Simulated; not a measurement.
# CuPt (R-3m): reference runs

Reference runs on CuPt: the cell as given and a disturbed copy.

Everything below comes from runs of the program. Logs are shortened: lines on timing, memory, paths and dates and some standing lists are left out, and cuts for length are marked.

## Step 1: The crystal as given

Symmetry: R-3m, No. 166, trigonal system. The conventional cell has a = 2.725 Å, b = 2.725 Å, c = 12.733 Å, α = 90.00°, β = 90.00°, γ = 120.00°. Around Pt (site symmetry -3m) lie 6 Cu at 2.64 Å and 6 Pt at 2.72 Å. Around Cu (site symmetry -3m) lie 6 Pt at 2.64 Å and 6 Cu at 2.72 Å.

The cell comes from a database or a generator and needn't be the stable form of this composition.

## Step 2: Single point, PBE

File input.yaml:

```yaml
crystal:
  lattice:
    - [1.3622969706, 0.7865225227, 4.24445499]
    - [-1.3622969706, 0.7865225227, 4.24445499]
    - [0.0, -1.5730450454, 4.24445499]
  atoms:
    - { symbol: Pt, position: [0.5, 0.5, 0.5] }
    - { symbol: Cu, position: [0.0, 0.0, 0.0] }
kpoints:
  mp_grid: { grid: [11, 11, 11] }
scf:
  occupations: { method: fermi_dirac, width: 0.05 }
hamiltonian:
  xc: pbe
  pseudopotentials: { kind: all_electron, lapw: { basis_error: 0.001 } }
output:
  forces: true
  stress: true
  eigenvalues: true
  populations: true
```

Potentials or basis: all-electron LAPW, scalar-relativistic.

On the command line:

```console
$ dft run input.yaml --threads 1 --pin off --max-ram 3072MiB --backend cpu --events-out ev --progress --plain --runs-dir out
```

Standard output:

```text
Warning: RAYON_NUM_THREADS=1 ignored (pool sized by the plan → 1); use --threads N
Pt: projections on atomic orbitals take those of the free atom 1s2 2s2 2p6 3s2 3p6 3d10 4s2 4p6 4d10 4f14 5s2 5p6 5d9 6s1, of charge +0.00 (hamiltonian.pseudopotentials.projection_atoms)
Cu: projections on atomic orbitals take those of the free atom 1s2 2s2 2p6 3s2 3p6 3d10 4s1, of charge +0.00 (hamiltonian.pseudopotentials.projection_atoms)
LAPW: plane waves up to 8.688 Å⁻¹, error target 1.0e-3 eV per atom; small_component_spin mean_spin; Cu in spheres of 1.291 Å, 19 of its electrons in bands, Dirac shells []; Pt in spheres of 1.350 Å, 42 of its electrons in bands, Dirac shells [] (how accurate: hamiltonian.pseudopotentials.lapw.basis_error, Limitations)
Engine: dft, x86_64-unknown-linux-gnu
Pseudopotentials: kind: all_electron
Pseudopotential: Pt, LAPW, valence charge 42, lapw/all_electron/scalar/gaussian/Pt, Koelling and Harmon's equation, gaussian nucleus
Pseudopotential: Cu, LAPW, valence charge 19, lapw/all_electron/scalar/gaussian/Cu, Koelling and Harmon's equation, gaussian nucleus
Functional definition: PBE
  parameter kappa = 0.804
  parameter beta = 0.06672455060314922
  exchange = pbe_x(kappa = kappa, mu = beta*pi^2/3)
  correlation = pbe_c(beta = beta)
Crystal: 2 atoms, lattice volume = 27.287 Å³
Basis set: ecut = 287.5986799940753 eV, 299 PW (Γ), FFT grids on a1−a3, a2−a3, a3, exchange–correlation at level 2
Bands: 37, of which v1, the nominal top of the filled ones, is band 31 counted from 1 (30 counted from 0)
Symmetry: 12 space group operations
Space group: R-3m (ITA 166), of the structure as read, at distance tolerance 3.0e-5 Å
k-points: 146 of 1331
Non-local potential: Pt, projectors of the file, none
Non-local potential: Cu, projectors of the file, none
Initial density: superposition of atomic densities (chi_scale 0.1, normalization cell, long waves kept (reshape's long-wave potential 0.00 eV rms))
Initial wavefunctions: plane waves of lowest kinetic energy (no species holds an atomic orbital)
Functional: x = pbe(κ = 0.804, μ = 0.2195149727645171), c = pbe(β = 0.06672455060314922)
iter 1 solved again at ethr=6.62e-4 eV; its pass at ethr=1.00e-1 eV (dr2=4.04e-1 eV) is discarded
SCF iter   1: F=—  HF=-545993.072272 eV  |F-HF|=—  |Δ(HF+E_count)|=         —  Δρ=4.25e-2  dr2=4.05e-1  ethr=6.62e-4  ⟨swp⟩=2.3  Hψ=34559  notcnv=0
preconditioner: auto → Kerker (q_TF=auto, 3.120 Å⁻¹)  [metal: Δε(μ)=0.016 eV  Ē_g=12.403 eV  σ=0.050 eV  W_gap=0.08  n_scr=16 (ndim 8)  ℏωp=32.6 eV  f_vac=0.000  D(μ)=1.47/eV (n_scr^D=16)]
SCF iter   2: F=—  HF=-545994.652434 eV  |F-HF|=—  |Δ(HF+E_count)|=    1.58e0  Δρ=4.15e-2  dr2=1.06e0  ethr=6.62e-4  ⟨swp⟩=3.0  Hψ=17825  notcnv=0
SCF iter   3: F=—  HF=-545992.154338 eV  |F-HF|=—  |Δ(HF+E_count)|=    2.50e0  Δρ=1.53e-2  dr2=1.11e-1  ethr=6.62e-4  ⟨swp⟩=2.3  Hψ=15914  notcnv=0
SCF iter   4: F=—  HF=-545991.979006 eV  |F-HF|=—  |Δ(HF+E_count)|=   1.75e-1  Δρ=1.26e-2  dr2=7.43e-2  ethr=1.83e-4  ⟨swp⟩=2.0  Hψ=16586  notcnv=0
iter 5 solved again at ethr=8.22e-6 eV; its pass at ethr=1.22e-4 eV (dr2=5.02e-3 eV) is discarded
SCF iter   5: F=—  HF=-545991.934732 eV  |F-HF|=—  |Δ(HF+E_count)|=         —  Δρ=4.56e-3  dr2=5.02e-3  ethr=8.22e-6  ⟨swp⟩=2.0  Hψ=26597  notcnv=0
the basis was enlarged: its passes take 246.3 KiB over the memory plan, 1 of 1 planned eigensolver slots
SCF iter   6: F=—  HF=-545991.933032 eV  |F-HF|=—  |Δ(HF+E_count)|=   1.70e-3  Δρ=2.56e-3  dr2=1.63e-3  ethr=8.22e-6  ⟨swp⟩=2.0  Hψ=15686  notcnv=0
SCF iter   7: F=—  HF=-545991.932785 eV  |F-HF|=—  |Δ(HF+E_count)|=   2.46e-4  Δρ=7.24e-4  dr2=1.36e-4  ethr=2.68e-6  ⟨swp⟩=2.0  Hψ=15684  notcnv=0
SCF iter   8: F=—  HF=-545991.932990 eV  |F-HF|=—  |Δ(HF+E_count)|=   2.05e-4  Δρ=7.87e-4  dr2=4.16e-4  ethr=2.23e-7  ⟨swp⟩=2.2  Hψ=15720  notcnv=0
SCF iter   9: F=—  HF=-545991.932687 eV  |F-HF|=—  |Δ(HF+E_count)|=   3.03e-4  Δρ=1.60e-4  dr2=1.81e-5  ethr=2.23e-7  ⟨swp⟩=2.0  Hψ=15687  notcnv=0
SCF iter  10: F=—  HF=-545991.932676 eV  |F-HF|=—  |Δ(HF+E_count)|=   1.08e-5  Δρ=3.54e-5  dr2=8.12e-7  ethr=2.97e-8  ⟨swp⟩=2.0  Hψ=15687  notcnv=0
SCF iter  11: F=-545991.932676 eV  HF=-545991.932676 eV  |F-HF|=6.40e-8  |Δ(HF+E_count)|=   1.58e-7  Δρ=1.28e-5  dr2=8.64e-8  ethr=1.33e-9  ⟨swp⟩=2.0  Hψ=15687  notcnv=0
SCF 1 converged in 11 iterations: F = -545991.932676 eV  dr2 = 8.64e-8
SCF converged after 11 iterations
Free energy (F): -545991.932676 eV
Harris-Foulkes:  -545991.932676 eV  (|F-HF|=6.40e-8)
Internal energy: -545991.923230 eV  (E = F + TS)
E sigma→0 (E₀):  -545991.927953 eV
Entropy (-TS):   -0.009446 eV (-4.723 meV/atom)
Fermi energy:    22.822629 eV
--- Per-component energies (eV) ---
  E_band       = -3785.180894
  E_kinetic    = 614700.007048
  E_xc         = -11535.334125
  E_electrostatic = -1149156.596153  (all electrons and nuclei)
  E_smearing   = -0.009446  (= −TS)
  E_closure    = 0.000000  (closes the sum)
  E_atoms      = -545981.750288  (free atoms, spherical and without spin; not in F)
  Σ components = -545991.932676   (vs F -545991.932676, Δ=0.00e0)
  Basis errors (estimates in eV, not in F): energy 2.5e-4 per atom: plane waves 2.1e-4 (1.1e-4 summed), levels above the bands 2.3e-138, relativity 3.9e-8, radial functions 4.6e-5, core shells 2.3e-7; eigenvalues (radial functions only) 1.5e-6; not estimated: angular momenta, meshes, grids; target (lapw.basis_error) 1.0e-3; muffin-tin radii Cu 1.291 Å, Pt 1.350 Å
--- Forces (eV/Å), atoms counted from 1 ---
  atom   1  Pt     0.00000000     0.00000000    -0.00000000
  atom   2  Cu    -0.00000000     0.00000000    -0.00000000
  max |Σ_I F_I| component: 1.79e-30 eV/Å
--- Stress (GPa, compression-positive) ---
        5.471575      -0.000000       0.000000
       -0.000000       5.471575      -0.000000
        0.000000       0.000000       5.744996
  P = ⅓ Tr σ = 5.5627 GPa (55.627 kbar)
--- Band table (eV; the first three rows and the last of 146) ---
  k-point 0: bands = ["-280.1925", "-280.1925", "-280.1450", "-280.1278", "-280.1278", "-89.2058", "-75.3929", "-46.6234", "-46.5531", "-46.5531", "-43.9454", "-43.9387", "-43.8789", "-43.8789", "-43.8705", "-43.8669", "-43.8669", "-29.5222", "-29.4557", "-29.4557", "13.2672", "16.7335", "19.2898", "19.2898", "20.1311", "20.1311", "20.3349", "21.1874", "21.1874", "22.5894", "22.5894", "22.8363", "28.8282", "38.2954", "41.4178", "41.4679", "41.4679"]
  k-point 1: bands = ["-280.1925", "-280.1925", "-280.1450", "-280.1278", "-280.1278", "-89.2055", "-75.3906", "-46.6230", "-46.5561", "-46.5539", "-43.9452", "-43.9390", "-43.8790", "-43.8789", "-43.8704", "-43.8670", "-43.8669", "-29.5178", "-29.4912", "-29.4644", "13.5654", "16.9423", "19.1351", "19.4910", "19.9882", "20.1888", "20.3845", "21.0873", "21.2225", "21.3922", "22.5039", "24.2908", "28.9105", "38.5892", "39.8136", "41.0737", "41.2810"]
  k-point 2: bands = ["-280.1925", "-280.1925", "-280.1450", "-280.1278", "-280.1278", "-89.2048", "-75.3845", "-46.6220", "-46.5642", "-46.5560", "-43.9446", "-43.9398", "-43.8790", "-43.8787", "-43.8702", "-43.8674", "-43.8670", "-29.5858", "-29.5059", "-29.4876", "14.4008", "17.4646", "18.8293", "19.4788", "19.9872", "20.3814", "20.4615", "20.5382", "20.9999", "21.3708", "22.2743", "25.8097", "29.3220", "36.1220", "39.6236", "40.1879", "40.7802"]
  k-point 145: bands = ["-280.1925", "-280.1925", "-280.1450", "-280.1278", "-280.1278", "-89.2055", "-75.3906", "-46.6227", "-46.5561", "-46.5538", "-43.9452", "-43.9390", "-43.8790", "-43.8789", "-43.8704", "-43.8670", "-43.8669", "-29.5201", "-29.4913", "-29.4645", "14.9355", "16.6581", "19.0796", "19.2820", "19.7920", "20.1145", "20.5066", "20.5840", "20.9136", "21.0343", "21.9205", "22.1396", "35.7524", "38.3036", "39.0576", "40.9373", "41.5534"]
--- Löwdin populations: 2 sites ---
  site symbol       q [e]
     0     Pt     78.0783
     1     Cu     28.6442
  spilling = 0.002593 (of n_electrons = 107.000000)
```

Wall time 45 s (1 thread of Intel Xeon Platinum 8488C (Sapphire Rapids), shared host); peak memory 0.69 GiB.

What came out:

| Quantity | Value |
| --- | --- |
| Free energy | -545991.9327 eV |
| Pressure | 5.6 GPa |
| Band gap on the k mesh | none (metal or under the smearing width) |

Levels at points of the mesh, in eV from the Fermi level:
| k point | band 28 | band 29 | band 30 | band 31 | band 32 | band 33 | band 34 | band 35 |
| --- | --- | --- | --- | --- | --- | --- | --- | --- |
| (0.00, 0.00, 0.00) | -1.64 | -1.64 | -0.23 | -0.23 | 0.01 | 6.01 | 15.47 | 18.60 |

Spin-orbit coupling is left out, which matters for the levels of Pt.

## Step 3: Single point, PBE (atoms moved at random, drawn with an rms of 0.05 Å)

input.yaml: that of step 2 with these lines changed.

```diff
@@ -6,4 +6,4 @@
   atoms:
-    - { symbol: Pt, position: [0.5, 0.5, 0.5] }
-    - { symbol: Cu, position: [0.0, 0.0, 0.0] }
+    - { symbol: Pt, position: [0.502865, 0.502798, 0.488862] }
+    - { symbol: Cu, position: [-0.004642, -0.015021, 0.012097] }
 kpoints:
```

Potentials or basis: all-electron LAPW, scalar-relativistic.

On the command line:

```console
$ dft run input.yaml --threads 1 --pin off --max-ram 3072MiB --backend cpu --events-out ev --progress --plain --runs-dir out
```

Standard output:

```text
Warning: RAYON_NUM_THREADS=1 ignored (pool sized by the plan → 1); use --threads N
Pt: projections on atomic orbitals take those of the free atom 1s2 2s2 2p6 3s2 3p6 3d10 4s2 4p6 4d10 4f14 5s2 5p6 5d9 6s1, of charge +0.00 (hamiltonian.pseudopotentials.projection_atoms)
Cu: projections on atomic orbitals take those of the free atom 1s2 2s2 2p6 3s2 3p6 3d10 4s1, of charge +0.00 (hamiltonian.pseudopotentials.projection_atoms)
LAPW: plane waves up to 8.848 Å⁻¹, error target 1.0e-3 eV per atom; small_component_spin mean_spin; Cu in spheres of 1.271 Å, 19 of its electrons in bands, Dirac shells []; Pt in spheres of 1.330 Å, 42 of its electrons in bands, Dirac shells [] (how accurate: hamiltonian.pseudopotentials.lapw.basis_error, Limitations)
Engine: dft, x86_64-unknown-linux-gnu
Pseudopotentials: kind: all_electron
Pseudopotential: Pt, LAPW, valence charge 42, lapw/all_electron/scalar/gaussian/Pt, Koelling and Harmon's equation, gaussian nucleus
Pseudopotential: Cu, LAPW, valence charge 19, lapw/all_electron/scalar/gaussian/Cu, Koelling and Harmon's equation, gaussian nucleus
Functional definition: PBE
  parameter kappa = 0.804
  parameter beta = 0.06672455060314922
  exchange = pbe_x(kappa = kappa, mu = beta*pi^2/3)
  correlation = pbe_c(beta = beta)
Crystal: 2 atoms, lattice volume = 27.287 Å³
[... 45 lines left out ...]
  atom   2  Cu    -0.03291163     0.13326520     0.09691680
  max |Σ_I F_I| component: 2.72e-6 eV/Å
--- Stress (GPa, compression-positive) ---
        5.477243       0.011951       0.042917
        0.011951       5.521466       0.148003
        0.042917       0.148003       5.967469
  P = ⅓ Tr σ = 5.6554 GPa (56.554 kbar)
--- Band table (eV; the first three rows and the last of 666) ---
  k-point 0: bands = ["-280.1915", "-280.1914", "-280.1442", "-280.1270", "-280.1269", "-89.2063", "-75.3922", "-46.6240", "-46.5537", "-46.5534", "-43.9443", "-43.9376", "-43.8781", "-43.8780", "-43.8698", "-43.8662", "-43.8660", "-29.5222", "-29.4550", "-29.4548", "13.2675", "16.7343", "19.2914", "19.2940", "20.1325", "20.1352", "20.3303", "21.1820", "21.1862", "22.5800", "22.5857", "22.8388", "28.8285", "38.3014", "41.4279", "41.4769", "41.4915"]
  k-point 1: bands = ["-280.1915", "-280.1914", "-280.1442", "-280.1270", "-280.1269", "-89.2060", "-75.3899", "-46.6236", "-46.5567", "-46.5541", "-43.9441", "-43.9379", "-43.8781", "-43.8779", "-43.8697", "-43.8662", "-43.8661", "-29.5178", "-29.4905", "-29.4635", "13.5657", "16.9432", "19.1388", "19.4928", "19.9919", "20.1905", "20.3809", "21.0816", "21.2212", "21.3877", "22.4999", "24.2891", "28.9108", "38.5953", "39.8276", "41.0786", "41.2900"]
  k-point 2: bands = ["-280.1915", "-280.1914", "-280.1442", "-280.1270", "-280.1269", "-89.2052", "-75.3838", "-46.6226", "-46.5648", "-46.5562", "-43.9435", "-43.9388", "-43.8782", "-43.8777", "-43.8695", "-43.8665", "-43.8662", "-29.5851", "-29.5059", "-29.4867", "14.4010", "17.4655", "18.8322", "19.4810", "19.9895", "20.3819", "20.4540", "20.5404", "20.9944", "21.3694", "22.2714", "25.8084", "29.3215", "36.1290", "39.6283", "40.1909", "40.7881"]
  k-point 665: bands = ["-280.1915", "-280.1914", "-280.1442", "-280.1270", "-280.1269", "-89.2028", "-75.3639", "-46.6193", "-46.5908", "-46.5632", "-43.9418", "-43.9416", "-43.8783", "-43.8772", "-43.8687", "-43.8678", "-43.8663", "-29.8838", "-29.5610", "-29.4673", "16.4997", "17.6015", "19.1903", "19.3967", "19.9424", "20.3392", "20.6692", "21.2194", "21.5110", "23.3593", "23.5108", "26.6502", "28.2578", "33.0911", "35.0463", "37.3745", "38.2424"]
--- Löwdin populations: 2 sites ---
  site symbol       q [e]
     0     Pt     78.0785
     1     Cu     28.6442
  spilling = 0.002592 (of n_electrons = 107.000000)
```

populations.tsv:

```text
# site	symbol	l	j	q
# orbitals = lowdin
# n_electrons = 107.000000
# spilling = 0.002592
# projection_atom_Pt: 1s2 2s2 2p6 3s2 3p6 3d10 4s2 4p6 4d10 4f14 5s2 5p6 5d9 6s1
# projection_atom_Cu: 1s2 2s2 2p6 3s2 3p6 3d10 4s1
0	Pt	0_1S	-	2.000000
0	Pt	0_2S	-	1.999990
0	Pt	0_3S	-	1.999880
0	Pt	0_4S	-	1.998823
0	Pt	0_5S	-	1.983182
0	Pt	0_6S	-	1.042344
0	Pt	1_2P	-	6.000000
0	Pt	1_3P	-	6.000000
0	Pt	1_4P	-	5.999978
0	Pt	1_5P	-	5.997615
0	Pt	2_3D	-	10.000000
0	Pt	2_4D	-	9.999991
0	Pt	2_5D	-	9.056675
0	Pt	3_4F	-	13.999990
1	Cu	0_1S	-	1.999993
1	Cu	0_2S	-	1.999658
1	Cu	0_3S	-	1.990714
1	Cu	0_4S	-	0.887919
1	Cu	1_2P	-	5.999999
1	Cu	1_3P	-	5.999312
1	Cu	2_3D	-	9.766568
```

It took 5.5 min on 1 thread of Intel Xeon Platinum 8488C (Sapphire Rapids), shared host; peak memory 1.8 GiB.

Results:

```
Free energy            : -545991.9282 eV
Pressure               : 5.7 GPa
Largest force          : 0.168 eV/Å
Band gap on the k mesh : none (metal or under the smearing width)
```

Forces in eV/Å, atoms in the order of the input:
```
Pt   0.033 -0.133 -0.097
Cu  -0.033  0.133  0.097
```

Stress tensor (GPa, compression positive):
```
5.48 0.01 0.04
0.01 5.52 0.15
0.04 0.15 5.97
```

Levels at points of the mesh, in eV from the Fermi level:
```
           k point  band 27  band 28  band 29  band 30  band 31  band 32  band 33  band 34  band 35  band 36
(0.00, 0.00, 0.00)    -2.49    -1.64    -1.64    -0.24    -0.24     0.02     6.01    15.48    18.60    18.65
```

Spin-orbit coupling is left out, which matters for the levels of Pt.
